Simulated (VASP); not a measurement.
# GaAgS₂: on-the-fly training of a machine-learned force field

GaAgS₂, I-42d (no. 122), 16 atoms in the cell. PBE, machine-learned force field (on-the-fly training); PAW potentials Ag, Ga, S (PBE set).

Atoms in the training cell: 16; Temperature the field is meant for (K): 300; Ensemble of the training: NVT, Langevin, temperature ramp.

## Input

INCAR:
```
ALGO = Normal
EDIFF = 1E-6
ENCUT = 340
GGA = PE
IBRION = 0
ISIF = 2
ISMEAR = 0
ISYM = 0
KPAR = 4
LANGEVIN_GAMMA = 10 10 10
LASPH = T
LCHARG = F
LREAL = Auto
LWAVE = F
MDALGO = 3
ML_LMLFF = T
ML_MB = 1200
ML_MCONF = 600
ML_MODE = train
NELM = 80
NELMIN = 4
NSW = 3000
NWRITE = 0
POTIM = 2
PREC = Normal
RANDOM_SEED = 119629 0 0
SIGMA = 0.05
TEBEG = 150
TEEND = 390
```

KPOINTS:
```
k-points
0
Monkhorst-Pack
  2 2 2
```

POSCAR:
```
GaAgS2
1.0
    5.754000000000      0.000000000000      0.000000000000
    0.000000000000      5.754000000000      0.000000000000
    0.000000000000      0.000000000000     10.295000000000
Ag Ga S
4 4 8
Direct
   -0.008362162933      0.486190208596      0.248552530614
    0.504384204776      0.011846157794      0.750639376781
   -0.005762745782     -0.008183319659      0.004363744171
    0.517046747059      0.502844304232      0.492812071895
    0.490007662091      0.016684244932      0.251182413446
   -0.018061885740      0.499127255549      0.743220635415
   -0.006561919646     -0.005088694716      0.495842758397
    0.505770369868      0.499342169219     -0.003435247740
    0.254271510183      0.812653340011      0.365424341692
    0.747322939245      0.293773228821      0.873990838903
    0.182554549043      0.250215749677      0.624779199178
    0.692826509375      0.739072716318      0.122690974276
    0.238620136583      0.681868521937      0.876310067406
    0.738432221711      0.208203296154      0.379176324366
    0.283167709151      0.252837631589      0.118579116304
    0.804344705111      0.750454973854      0.613411288267
```

Commands:
```
cat potpaw_PBE.64/Ag/POTCAR potpaw_PBE.64/Ga/POTCAR potpaw_PBE.64/S/POTCAR > POTCAR
# POSCAR: the crystal's sites, moved at random by about 0.06 A along each axis
mpirun -np 4 vasp_std > vasp.out
cp ML_ABN ../ML_AB.train
```

## Result

- MD steps with a DFT calculation: 180
- MD steps: 3000
- Force error on the training data while learning (meV/Å): 11.2
- Energy error on the training data while learning (meV/atom): 0.147
- Last threshold of the force error (eV/Å): 0.0077

Errors on the training data as learning went on:

| MD step | Energy (meV/atom) | Forces (meV/Å) | Stress (kbar) |
|---|---|---|---|
| 1 | 4.308 | 168.0 | 126.94 |
| 5 | 0.063 | 33.1 | 0.07 |
| 9 | 0.051 | 23.2 | 0.11 |
| 12 | 0.055 | 17.4 | 0.13 |
| 97 | 0.108 | 10.0 | 0.18 |
| 334 | 0.105 | 9.0 | 0.18 |
| 880 | 0.104 | 9.3 | 0.20 |
| 1045 | 0.093 | 9.5 | 0.20 |
| 1489 | 0.099 | 9.8 | 0.21 |
| 1795 | 0.112 | 10.3 | 0.21 |
| 2041 | 0.127 | 10.7 | 0.21 |
| 2295 | 0.120 | 10.8 | 0.22 |
| 2586 | 0.131 | 11.0 | 0.22 |
| 3000 | 0.147 | 11.2 | 0.22 |

DFT calculations in each fifth of the run: 49, 35, 25, 41, 30.

ML_LOGFILE:
```
ML_LOGFILE 0.2.5

* MEMORY INFORMATION ********************

Estimated memory consumption for ML force field generation (MB):

Persistent allocations for force field  :    492.4
|
|-- CMAT for basis  :    111.1
|-- SINV for basis  :     18.8
|-- FMAT for basis  :    250.5
|-- DESC for basis  :     19.6
|-- DESC product matrix  :      9.6

Persistent allocations for ab initio data     :      1.0
|
|-- Ab initio data  :      0.9
|-- Ab initio data (new)  :      0.0

Temporary allocations for sparsification  :     86.8
|
|-- SVD matrices  :     86.7

Other temporary allocations  :     71.7
|
|-- Descriptors  :      6.4
|-- Regression  :     59.3
|-- Prediction  :      6.1

Total memory consumption  :    679.6

********************

* MACHINE LEARNING SETTINGS ********************

General settings
------------------------------------------------------------
Machine learning operation mode in strings (supertag)  :         train (I) ML_MODE
Machine learning operation mode  :             0     ML_ISTART
Machine learning force field type  :        kernel     ML_TYPE
Controls the verbosity of the output at each MD step when machine learning is used  :             1     ML_OUTPUT_MODE
[... 436 lines left out ...]

Program part                                         system clock (sec)       cpu time (sec)
---------------------------------------------------|--------------------|-------------------
Setup (file I/O, parameters,...)                   |              0.504 |              0.447
Descriptor and design matrix                       |             66.000 |             62.645
Sparsification of configurations                   |              5.560 |              5.296
Regression                                         |             12.090 |             11.418
Prediction                                         |            147.962 |            141.352
---------------------------------------------------|--------------------|-------------------
TOTAL                                              |            232.117 |            221.158

********************
```

Limits: These errors are on the data that the field was fitted to, not on fresh structures.

VASP 6.6.1 took 1875 s on 4 cores (Intel Xeon 6975P-C (Granite Rapids)), a shared host.
